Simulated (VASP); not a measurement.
# MgAu (Pm-3m) in VASP: further runs, part 2 of 7

VASP 6.6.1. Earlier steps stand in the parts before.

## 8. Equation of state, LDA, 16.79 Å³/atom

Input file INCAR:

```
SYSTEM = MgAu
PREC = Accurate
ENCUT = 400
EDIFF = 1E-6
ISMEAR = 0
SIGMA = 0.15
LREAL = .False.
LASPH = .True.
NELM = 100
ALGO = Normal
ISIF = 2
LWAVE = .False.
LCHARG = .False.
ADDGRID = .False.
```

Input file KPOINTS:

```
Automatic mesh
0
Gamma
  6 6 6
  0 0 0
```

Input file POSCAR:

```
MgAu
1.0
    3.2260785573      0.0000000000      0.0000000000
    0.0000000000      3.2260785573      0.0000000000
    0.0000000000      0.0000000000      3.2260785573
Au Mg
1 1
Direct
    0.0000000000      0.0000000000      0.0000000000
    0.5000000000      0.5000000000      0.5000000000
```

Launch:

```bash
> cat potpaw_LDA.64/Au/POTCAR potpaw_LDA.64/Mg/POTCAR > POTCAR
> mpirun -np 1 vasp_std > vasp.out
```

Run time: 2.4 s. Hardware: 1 thread of Intel Xeon Platinum 8488C (Sapphire Rapids), shared host; peak memory 0.12 GiB.

The run converged, but some of its settings lie outside the range that counts as converged, so its numbers aren't taken as properties of the crystal.

What came out:

```yaml
Free_energy: -7.5795 eV
Pressure: -0.6 GPa
Band_gap_on_the_k_mesh: none (metal or under the smearing width)
```

## 9. Equation of state, LDA, 17.83 Å³/atom

INCAR is that of step 8.

KPOINTS is that of step 8.

Input file POSCAR:

```
MgAu
1.0
    3.2912694254      0.0000000000      0.0000000000
    0.0000000000      3.2912694254      0.0000000000
    0.0000000000      0.0000000000      3.2912694254
Au Mg
1 1
Direct
    0.0000000000      0.0000000000      0.0000000000
    0.5000000000      0.5000000000      0.5000000000
```

Potentials or basis: VASP PAW LDA potentials, release 64 (Au, Mg).

Launch:

```bash
> cat potpaw_LDA.64/Au/POTCAR potpaw_LDA.64/Mg/POTCAR > POTCAR
> mpirun -np 1 vasp_std > vasp.out
```

Run time: 2.2 s. Hardware: 1 thread of Intel Xeon Platinum 8488C (Sapphire Rapids), shared host; peak memory 0.13 GiB.

The run converged, but some of its settings lie outside the range that counts as converged, so its numbers aren't taken as properties of the crystal.

What came out:

```yaml
Free_energy: -7.5365 eV
Pressure: -5.8 GPa
Band_gap_on_the_k_mesh: none (metal or under the smearing width)
```

## 10. Equation of state, LDA, 16.79 Å³/atom

Changes to INCAR since step 9:

```diff
@@ -2,3 +2,3 @@
 PREC = Accurate
-ENCUT = 400
+ENCUT = 460
 EDIFF = 1E-6
```

KPOINTS is that of step 9.

Input file POSCAR:

```
MgAu
1.0
    3.2260785573      0.0000000000      0.0000000000
    0.0000000000      3.2260785573      0.0000000000
    0.0000000000      0.0000000000      3.2260785573
Au Mg
1 1
Direct
    0.0000000000      0.0000000000      0.0000000000
    0.5000000000      0.5000000000      0.5000000000
```

Launch:

```bash
> cat potpaw_LDA.64/Au/POTCAR potpaw_LDA.64/Mg/POTCAR > POTCAR
> mpirun -np 1 vasp_std > vasp.out
```

Wall time 2.3 s (1 thread of Intel Xeon Platinum 8488C (Sapphire Rapids), shared host); peak memory 0.13 GiB.

The run converged, but some of its settings lie outside the range that counts as converged, so its numbers aren't taken as properties of the crystal.

What came out:

```yaml
Free_energy: -7.5795 eV
Pressure: -0.6 GPa
Band_gap_on_the_k_mesh: none (metal or under the smearing width)
```

## 11. Equation of state, LDA, 17.83 Å³/atom

INCAR is that of step 10.

KPOINTS is that of step 10.

Input file POSCAR:

```
MgAu
1.0
    3.2912694254      0.0000000000      0.0000000000
    0.0000000000      3.2912694254      0.0000000000
    0.0000000000      0.0000000000      3.2912694254
Au Mg
1 1
Direct
    0.0000000000      0.0000000000      0.0000000000
    0.5000000000      0.5000000000      0.5000000000
```

Launch:

```bash
> cat potpaw_LDA.64/Au/POTCAR potpaw_LDA.64/Mg/POTCAR > POTCAR
> mpirun -np 1 vasp_std > vasp.out
```

Wall time 2.3 s (1 thread of Intel Xeon Platinum 8488C (Sapphire Rapids), shared host); peak memory 0.13 GiB.

These settings aren't checked as converged: the numbers below hold their error.

Results:

```
Free energy            : -7.5365 eV
Pressure               : -5.8 GPa
Band gap on the k mesh : none (metal or under the smearing width)
```

## 12. Equation of state, LDA, 16.79 Å³/atom

Changes to INCAR since step 11:

```diff
@@ -2,3 +2,3 @@
 PREC = Accurate
-ENCUT = 460
+ENCUT = 520
 EDIFF = 1E-6
```

KPOINTS is that of step 11.

Input file POSCAR:

```
MgAu
1.0
    3.2260785573      0.0000000000      0.0000000000
    0.0000000000      3.2260785573      0.0000000000
    0.0000000000      0.0000000000      3.2260785573
Au Mg
1 1
Direct
    0.0000000000      0.0000000000      0.0000000000
    0.5000000000      0.5000000000      0.5000000000
```

Potentials or basis: VASP PAW LDA potentials, release 64 (Au, Mg).

Launch:

```bash
> cat potpaw_LDA.64/Au/POTCAR potpaw_LDA.64/Mg/POTCAR > POTCAR
> mpirun -np 1 vasp_std > vasp.out
```

Wall time 2.4 s (1 thread of Intel Xeon Platinum 8488C (Sapphire Rapids), shared host); peak memory 0.13 GiB.

The run converged, but some of its settings lie outside the range that counts as converged, so its numbers aren't taken as properties of the crystal.

Results:

* Free energy: -7.5792 eV
* Pressure: -0.6 GPa
* Band gap on the k mesh: none (metal or under the smearing width)

## 13. Equation of state, LDA, 17.83 Å³/atom

INCAR is that of step 12.

KPOINTS is that of step 12.

Input file POSCAR:

```
MgAu
1.0
    3.2912694254      0.0000000000      0.0000000000
    0.0000000000      3.2912694254      0.0000000000
    0.0000000000      0.0000000000      3.2912694254
Au Mg
1 1
Direct
    0.0000000000      0.0000000000      0.0000000000
    0.5000000000      0.5000000000      0.5000000000
```

Launch:

```bash
> cat potpaw_LDA.64/Au/POTCAR potpaw_LDA.64/Mg/POTCAR > POTCAR
> mpirun -np 1 vasp_std > vasp.out
```

Run time: 2.5 s. Hardware: 1 thread of Intel Xeon Platinum 8488C (Sapphire Rapids), shared host; peak memory 0.13 GiB.

The run converged, but some of its settings lie outside the range that counts as converged, so its numbers aren't taken as properties of the crystal.

Results:

- Free energy: -7.5362 eV
- Pressure: -5.8 GPa
- Band gap on the k mesh: none (metal or under the smearing width)

## 14. Equation of state, LDA, 16.79 Å³/atom

Changes to INCAR since step 13:

```diff
@@ -2,3 +2,3 @@
 PREC = Accurate
-ENCUT = 520
+ENCUT = 650
 EDIFF = 1E-6
```

KPOINTS is that of step 13.

Input file POSCAR:

```
MgAu
1.0
    3.2260785573      0.0000000000      0.0000000000
    0.0000000000      3.2260785573      0.0000000000
    0.0000000000      0.0000000000      3.2260785573
Au Mg
1 1
Direct
    0.0000000000      0.0000000000      0.0000000000
    0.5000000000      0.5000000000      0.5000000000
```

Launch:

```bash
> cat potpaw_LDA.64/Au/POTCAR potpaw_LDA.64/Mg/POTCAR > POTCAR
> mpirun -np 1 vasp_std > vasp.out
```

It took 3.9 s on 1 thread of Intel Xeon Platinum 8488C (Sapphire Rapids), shared host; peak memory 0.14 GiB.

These settings aren't checked as converged: the numbers below hold their error.

What came out:

- Free energy: -7.5794 eV
- Pressure: -0.5 GPa
- Band gap on the k mesh: none (metal or under the smearing width)

## 15. Equation of state, LDA, 17.83 Å³/atom

INCAR is that of step 14.

KPOINTS is that of step 14.

Input file POSCAR:

```
MgAu
1.0
    3.2912694254      0.0000000000      0.0000000000
    0.0000000000      3.2912694254      0.0000000000
    0.0000000000      0.0000000000      3.2912694254
Au Mg
1 1
Direct
    0.0000000000      0.0000000000      0.0000000000
    0.5000000000      0.5000000000      0.5000000000
```

Potentials or basis: VASP PAW LDA potentials, release 64 (Au, Mg).

Launch:

```bash
> cat potpaw_LDA.64/Au/POTCAR potpaw_LDA.64/Mg/POTCAR > POTCAR
> mpirun -np 1 vasp_std > vasp.out
```

Wall time 3.9 s (1 thread of Intel Xeon Platinum 8488C (Sapphire Rapids), shared host); peak memory 0.14 GiB.

These settings aren't checked as converged: the numbers below hold their error.

Results:

```
Free energy            : -7.5363 eV
Pressure               : -5.8 GPa
Band gap on the k mesh : none (metal or under the smearing width)
```

## 16. Equation of state, LDA, 16.79 Å³/atom

Changes to INCAR since step 15:

```diff
@@ -2,3 +2,3 @@
 PREC = Accurate
-ENCUT = 650
+ENCUT = 280
 EDIFF = 1E-6
```

Input file KPOINTS:

```
Automatic mesh
0
Gamma
  11 11 11
  0 0 0
```

Input file POSCAR:

```
MgAu
1.0
    3.2260785573      0.0000000000      0.0000000000
    0.0000000000      3.2260785573      0.0000000000
    0.0000000000      0.0000000000      3.2260785573
Au Mg
1 1
Direct
    0.0000000000      0.0000000000      0.0000000000
    0.5000000000      0.5000000000      0.5000000000
```

Launch:

```bash
> cat potpaw_LDA.64/Au/POTCAR potpaw_LDA.64/Mg/POTCAR > POTCAR
> mpirun -np 1 vasp_std > vasp.out
```

Run time: 3.4 s. Hardware: 1 thread of Intel Xeon Platinum 8488C (Sapphire Rapids), shared host; peak memory 0.12 GiB.

These settings aren't checked as converged: the numbers below hold their error.

Results:

```
Free energy            : -7.6310 eV
Pressure               : -1.1 GPa
Band gap on the k mesh : none (metal or under the smearing width)
```

Caveat: the cutoff is under 1.25 times the usual one of these potentials, so pressure, stress and relaxed cells hold a basis-set (Pulay) error.

## 17. Equation of state, LDA, 17.83 Å³/atom

INCAR is that of step 16.

KPOINTS is that of step 16.

Input file POSCAR:

```
MgAu
1.0
    3.2912694254      0.0000000000      0.0000000000
    0.0000000000      3.2912694254      0.0000000000
    0.0000000000      0.0000000000      3.2912694254
Au Mg
1 1
Direct
    0.0000000000      0.0000000000      0.0000000000
    0.5000000000      0.5000000000      0.5000000000
```

Launch:

```bash
> cat potpaw_LDA.64/Au/POTCAR potpaw_LDA.64/Mg/POTCAR > POTCAR
> mpirun -np 1 vasp_std > vasp.out
```

Wall time 3.6 s (1 thread of Intel Xeon Platinum 8488C (Sapphire Rapids), shared host); peak memory 0.12 GiB.

The run converged, but some of its settings lie outside the range that counts as converged, so its numbers aren't taken as properties of the crystal.

Results:

* Free energy: -7.5837 eV
* Pressure: -6.2 GPa
* Band gap on the k mesh: none (metal or under the smearing width)

Caveat: the cutoff is under 1.25 times the usual one of these potentials, so pressure, stress and relaxed cells hold a basis-set (Pulay) error.

## 18. Equation of state, LDA, 16.79 Å³/atom

Changes to INCAR since step 17:

```diff
@@ -2,3 +2,3 @@
 PREC = Accurate
-ENCUT = 280
+ENCUT = 340
 EDIFF = 1E-6
```

KPOINTS is that of step 17.

Input file POSCAR:

```
MgAu
1.0
    3.2260785573      0.0000000000      0.0000000000
    0.0000000000      3.2260785573      0.0000000000
    0.0000000000      0.0000000000      3.2260785573
Au Mg
1 1
Direct
    0.0000000000      0.0000000000      0.0000000000
    0.5000000000      0.5000000000      0.5000000000
```

Potentials or basis: VASP PAW LDA potentials, release 64 (Au, Mg).

Launch:

```bash
> cat potpaw_LDA.64/Au/POTCAR potpaw_LDA.64/Mg/POTCAR > POTCAR
> mpirun -np 1 vasp_std > vasp.out
```

It took 4.5 s on 1 thread of Intel Xeon Platinum 8488C (Sapphire Rapids), shared host; peak memory 0.12 GiB.

These settings aren't checked as converged: the numbers below hold their error.

Results:

```yaml
Free_energy: -7.6192 eV
Pressure: -1.3 GPa
Band_gap_on_the_k_mesh: none (metal or under the smearing width)
```

## 19. Equation of state, LDA, 17.83 Å³/atom

INCAR is that of step 18.

KPOINTS is that of step 18.

Input file POSCAR:

```
MgAu
1.0
    3.2912694254      0.0000000000      0.0000000000
    0.0000000000      3.2912694254      0.0000000000
    0.0000000000      0.0000000000      3.2912694254
Au Mg
1 1
Direct
    0.0000000000      0.0000000000      0.0000000000
    0.5000000000      0.5000000000      0.5000000000
```

Launch:

```bash
> cat potpaw_LDA.64/Au/POTCAR potpaw_LDA.64/Mg/POTCAR > POTCAR
> mpirun -np 1 vasp_std > vasp.out
```

Wall time 4.3 s (1 thread of Intel Xeon Platinum 8488C (Sapphire Rapids), shared host); peak memory 0.12 GiB.

These settings aren't checked as converged: the numbers below hold their error.

Results:

- Free energy: -7.5720 eV
- Pressure: -6.5 GPa
- Band gap on the k mesh: none (metal or under the smearing width)

## 20. Equation of state, LDA, 16.79 Å³/atom

Changes to INCAR since step 19:

```diff
@@ -2,3 +2,3 @@
 PREC = Accurate
-ENCUT = 340
+ENCUT = 280
 EDIFF = 1E-6
```

Input file KPOINTS:

```
Automatic mesh
0
Gamma
  13 13 13
  0 0 0
```

Input file POSCAR:

```
MgAu
1.0
    3.2260785573      0.0000000000      0.0000000000
    0.0000000000      3.2260785573      0.0000000000
    0.0000000000      0.0000000000      3.2260785573
Au Mg
1 1
Direct
    0.0000000000      0.0000000000      0.0000000000
    0.5000000000      0.5000000000      0.5000000000
```

Launch:

```bash
> cat potpaw_LDA.64/Au/POTCAR potpaw_LDA.64/Mg/POTCAR > POTCAR
> mpirun -np 1 vasp_std > vasp.out
```

Wall time 4.9 s (1 thread of Intel Xeon Platinum 8488C (Sapphire Rapids), shared host); peak memory 0.12 GiB.

These settings aren't checked as converged: the numbers below hold their error.

What came out:

```yaml
Free_energy: -7.6308 eV
Pressure: -1.2 GPa
Band_gap_on_the_k_mesh: none (metal or under the smearing width)
```

Caveat: the cutoff is under 1.25 times the usual one of these potentials, so pressure, stress and relaxed cells hold a basis-set (Pulay) error.

## 21. Equation of state, LDA, 17.83 Å³/atom

INCAR is that of step 20.

KPOINTS is that of step 20.

Input file POSCAR:

```
MgAu
1.0
    3.2912694254      0.0000000000      0.0000000000
    0.0000000000      3.2912694254      0.0000000000
    0.0000000000      0.0000000000      3.2912694254
Au Mg
1 1
Direct
    0.0000000000      0.0000000000      0.0000000000
    0.5000000000      0.5000000000      0.5000000000
```

Potentials or basis: VASP PAW LDA potentials, release 64 (Au, Mg).

Launch:

```bash
> cat potpaw_LDA.64/Au/POTCAR potpaw_LDA.64/Mg/POTCAR > POTCAR
> mpirun -np 1 vasp_std > vasp.out
```

It took 5 s on 1 thread of Intel Xeon Platinum 8488C (Sapphire Rapids), shared host; peak memory 0.12 GiB.

The run converged, but some of its settings lie outside the range that counts as converged, so its numbers aren't taken as properties of the crystal.

What came out:

* Free energy: -7.5821 eV
* Pressure: -6.3 GPa
* Band gap on the k mesh: none (metal or under the smearing width)

Caveat: the cutoff is under 1.25 times the usual one of these potentials, so pressure, stress and relaxed cells hold a basis-set (Pulay) error.

## 22. Equation of state, LDA, 16.79 Å³/atom

Changes to INCAR since step 21:

```diff
@@ -2,3 +2,3 @@
 PREC = Accurate
-ENCUT = 280
+ENCUT = 400
 EDIFF = 1E-6
```

Input file KPOINTS:

```
Automatic mesh
0
Gamma
  11 11 11
  0 0 0
```

Input file POSCAR:

```
MgAu
1.0
    3.2260785573      0.0000000000      0.0000000000
    0.0000000000      3.2260785573      0.0000000000
    0.0000000000      0.0000000000      3.2260785573
Au Mg
1 1
Direct
    0.0000000000      0.0000000000      0.0000000000
    0.5000000000      0.5000000000      0.5000000000
```

Launch:

```bash
> cat potpaw_LDA.64/Au/POTCAR potpaw_LDA.64/Mg/POTCAR > POTCAR
> mpirun -np 1 vasp_std > vasp.out
```

Wall time 4.4 s (1 thread of Intel Xeon Platinum 8488C (Sapphire Rapids), shared host); peak memory 0.13 GiB.

The run converged, but some of its settings lie outside the range that counts as converged, so its numbers aren't taken as properties of the crystal.

Results:

```yaml
Free_energy: -7.6178 eV
Pressure: -0.9 GPa
Band_gap_on_the_k_mesh: none (metal or under the smearing width)
```

## 23. Equation of state, LDA, 17.83 Å³/atom

INCAR is that of step 22.

KPOINTS is that of step 22.

Input file POSCAR:

```
MgAu
1.0
    3.2912694254      0.0000000000      0.0000000000
    0.0000000000      3.2912694254      0.0000000000
    0.0000000000      0.0000000000      3.2912694254
Au Mg
1 1
Direct
    0.0000000000      0.0000000000      0.0000000000
    0.5000000000      0.5000000000      0.5000000000
```

Launch:

```bash
> cat potpaw_LDA.64/Au/POTCAR potpaw_LDA.64/Mg/POTCAR > POTCAR
> mpirun -np 1 vasp_std > vasp.out
```

Run time: 4.8 s. Hardware: 1 thread of Intel Xeon Platinum 8488C (Sapphire Rapids), shared host; peak memory 0.14 GiB.

The run converged, but some of its settings lie outside the range that counts as converged, so its numbers aren't taken as properties of the crystal.

Results:

- Free energy: -7.5708 eV
- Pressure: -6.1 GPa
- Band gap on the k mesh: none (metal or under the smearing width)

## 24. Equation of state, LDA, 16.79 Å³/atom

Changes to INCAR since step 23:

```diff
@@ -2,3 +2,3 @@
 PREC = Accurate
-ENCUT = 400
+ENCUT = 460
 EDIFF = 1E-6
```

KPOINTS is that of step 23.

Input file POSCAR:

```
MgAu
1.0
    3.2260785573      0.0000000000      0.0000000000
    0.0000000000      3.2260785573      0.0000000000
    0.0000000000      0.0000000000      3.2260785573
Au Mg
1 1
Direct
    0.0000000000      0.0000000000      0.0000000000
    0.5000000000      0.5000000000      0.5000000000
```

Potentials or basis: VASP PAW LDA potentials, release 64 (Au, Mg).

Launch:

```bash
> cat potpaw_LDA.64/Au/POTCAR potpaw_LDA.64/Mg/POTCAR > POTCAR
> mpirun -np 1 vasp_std > vasp.out
```

It took 4.7 s on 1 thread of Intel Xeon Platinum 8488C (Sapphire Rapids), shared host; peak memory 0.14 GiB.

These settings aren't checked as converged: the numbers below hold their error.

What came out:

- Free energy: -7.6178 eV
- Pressure: -0.9 GPa
- Band gap on the k mesh: none (metal or under the smearing width)

## 25. Equation of state, LDA, 17.83 Å³/atom

INCAR is that of step 24.

KPOINTS is that of step 24.

Input file POSCAR:

```
MgAu
1.0
    3.2912694254      0.0000000000      0.0000000000
    0.0000000000      3.2912694254      0.0000000000
    0.0000000000      0.0000000000      3.2912694254
Au Mg
1 1
Direct
    0.0000000000      0.0000000000      0.0000000000
    0.5000000000      0.5000000000      0.5000000000
```

Launch:

```bash
> cat potpaw_LDA.64/Au/POTCAR potpaw_LDA.64/Mg/POTCAR > POTCAR
> mpirun -np 1 vasp_std > vasp.out
```

It took 4.6 s on 1 thread of Intel Xeon Platinum 8488C (Sapphire Rapids), shared host; peak memory 0.14 GiB.

The run converged, but some of its settings lie outside the range that counts as converged, so its numbers aren't taken as properties of the crystal.

Results:

| Item | Value |
| --- | --- |
| Free energy | -7.5708 eV |
| Pressure | -6.1 GPa |
| Band gap on the k mesh | none (metal or under the smearing width) |

## 26. Equation of state, LDA, 16.79 Å³/atom

Changes to INCAR since step 25:

```diff
@@ -2,3 +2,3 @@
 PREC = Accurate
-ENCUT = 460
+ENCUT = 340
 EDIFF = 1E-6
```

Input file KPOINTS:

```
Automatic mesh
0
Gamma
  13 13 13
  0 0 0
```

Input file POSCAR:

```
MgAu
1.0
    3.2260785573      0.0000000000      0.0000000000
    0.0000000000      3.2260785573      0.0000000000
    0.0000000000      0.0000000000      3.2260785573
Au Mg
1 1
Direct
    0.0000000000      0.0000000000      0.0000000000
    0.5000000000      0.5000000000      0.5000000000
```

Launch:

```bash
> cat potpaw_LDA.64/Au/POTCAR potpaw_LDA.64/Mg/POTCAR > POTCAR
> mpirun -np 1 vasp_std > vasp.out
```

Wall time 5.8 s (1 thread of Intel Xeon Platinum 8488C (Sapphire Rapids), shared host); peak memory 0.13 GiB.

These settings aren't checked as converged: the numbers below hold their error.

What came out:

* Free energy: -7.6189 eV
* Pressure: -1.5 GPa
* Band gap on the k mesh: none (metal or under the smearing width)

[end of part 2 of 7]
